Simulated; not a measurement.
A relaxation computed with an electronic-structure code, from input to last step.

```yaml
crystal:
  lattice:
    - [3.6945311673, -2.1356785744, 0.0007424737]
    - [3.6945311673, 2.1356785744, 0.0007424737]
    - [-0.0024071112, 0.0, 5.2397947015]
  atoms:
    - { symbol: Te, position: [0.6767034575, 0.6767034575, 0.2890603291] }
    - { symbol: Te, position: [0.3232965425, 0.3232965425, 0.7109396709] }
    - { symbol: Au, position: [0.0, 0.0, 0.0] }
basis:
  ecutwfc: 420
kpoints:
  mp_grid: { grid: [12, 12, 8] }
hamiltonian:
  xc: pbe
scf:
  occupations: { method: gaussian, width: 0.1 }
output:
  forces: true
  stress: true
  eigenvalues: true
relax:
  adjacent_minimum: "off"
  f_tol: 0.01
  max_steps: 30
  cell: { stress_tol: 0.1, fix: [volume] }
```

```bash
dft run input.yaml --threads 1 --pin off --max-ram 2560MiB --backend cpu --events-out ev --progress --plain --runs-dir out
```

Method: DFT PBE, scalar-relativistic, plane waves, PAW.

The volume is held at 1.03 times that of the relaxed cell.

Of 8 frames 7 are shown, positions in Å and forces in eV/Å; the SCF threshold varies from step to step. Steps run on the plane waves of an earlier cell, with a Pulay correction in the pressure. The basis is chosen afresh for the last frame, the zero of the energies, and at times for earlier ones too; energy and pressure step there, also at an unchanged geometry.

```xyz
3
Lattice="3.6945 -2.1357 0.0007 3.6945 2.1357 0.0007 -0.0024 0.0000 5.2398" Properties=species:S:1:pos:R:3:forces:R:3 pbc="T T T" step=1 free_energy_over_end_meV_per_atom=2.23 pressure_GPa=-1.95
Te    4.9995    0.0000    1.5156    0.0486    0.0000   -0.0797
Te    2.3871    0.0000    3.7257   -0.0486    0.0000    0.0797
Au    0.0000    0.0000    0.0000    0.0000    0.0000    0.0000
3
Lattice="3.6934 -2.1342 -0.0039 3.6934 2.1342 -0.0039 -0.0090 0.0000 5.2451" Properties=species:S:1:pos:R:3:forces:R:3 pbc="T T T" step=2 free_energy_over_end_meV_per_atom=1.76 pressure_GPa=-1.61
Te    5.0110    0.0000    1.4896    0.0332    0.0000    0.0655
Te    2.3667    0.0000    3.7478   -0.0332    0.0000   -0.0655
Au    0.0000    0.0000    0.0000    0.0000    0.0000    0.0000
3
Lattice="3.6883 -2.1357 -0.0025 3.6883 2.1357 -0.0025 -0.0069 0.0000 5.2487" Properties=species:S:1:pos:R:3:forces:R:3 pbc="T T T" step=3 free_energy_over_end_meV_per_atom=1.43 pressure_GPa=-1.66
Te    5.0084    0.0000    1.4997    0.0353    0.0000    0.0228
Te    2.3613    0.0000    3.7441   -0.0353    0.0000   -0.0228
Au    0.0000    0.0000    0.0000    0.0000    0.0000    0.0000
3
Lattice="3.6820 -2.1380 0.0016 3.6820 2.1380 0.0016 -0.0012 0.0000 5.2519" Properties=species:S:1:pos:R:3:forces:R:3 pbc="T T T" step=4 free_energy_over_end_meV_per_atom=0.97 pressure_GPa=-1.56
Te    5.0193    0.0000    1.5132    0.0344    0.0000   -0.0075
Te    2.3435    0.0000    3.7418   -0.0344    0.0000    0.0075
Au    0.0000    0.0000    0.0000    0.0000    0.0000    0.0000
3
Lattice="3.6782 -2.1409 0.0117 3.6782 2.1409 0.0117 0.0132 0.0000 5.2502" Properties=species:S:1:pos:R:3:forces:R:3 pbc="T T T" step=5 free_energy_over_end_meV_per_atom=0.46 pressure_GPa=-1.00
Te    5.0711    0.0000    1.5381   -0.0061    0.0000   -0.0211
Te    2.2986    0.0000    3.7356    0.0061    0.0000    0.0211
Au    0.0000    0.0000    0.0000    0.0000    0.0000    0.0000
3
Lattice="3.7023 -2.1412 -0.0056 3.7023 2.1412 -0.0056 -0.0114 0.0000 5.2155" Properties=species:S:1:pos:R:3:forces:R:3 pbc="T T T" step=6 free_energy_over_end_meV_per_atom=0.22 pressure_GPa=-0.93
Te    5.1088    0.0000    1.4998   -0.0044    0.0000   -0.0213
Te    2.2844    0.0000    3.7046    0.0044    0.0000    0.0213
Au    0.0000    0.0000    0.0000    0.0000    0.0000    0.0000
3
Lattice="3.7059 -2.1382 0.0115 3.7059 2.1382 0.0115 0.0128 0.0000 5.2176" Properties=species:S:1:pos:R:3:forces:R:3 pbc="T T T" step=8 free_energy_over_end_meV_per_atom=0.00 pressure_GPa=-0.97
Te    5.1131    0.0000    1.5226    0.0012    0.0000    0.0051
Te    2.3115    0.0000    3.7180   -0.0012    0.0000   -0.0051
Au    0.0000    0.0000    0.0000    0.0000    0.0000    0.0000
```

The run took 5.6 min on 1 thread of Arm Neoverse V1, with other jobs on the host, peak memory 0.81 GiB.

Spin–orbit coupling is left out, which can shift energies with elements as heavy as these.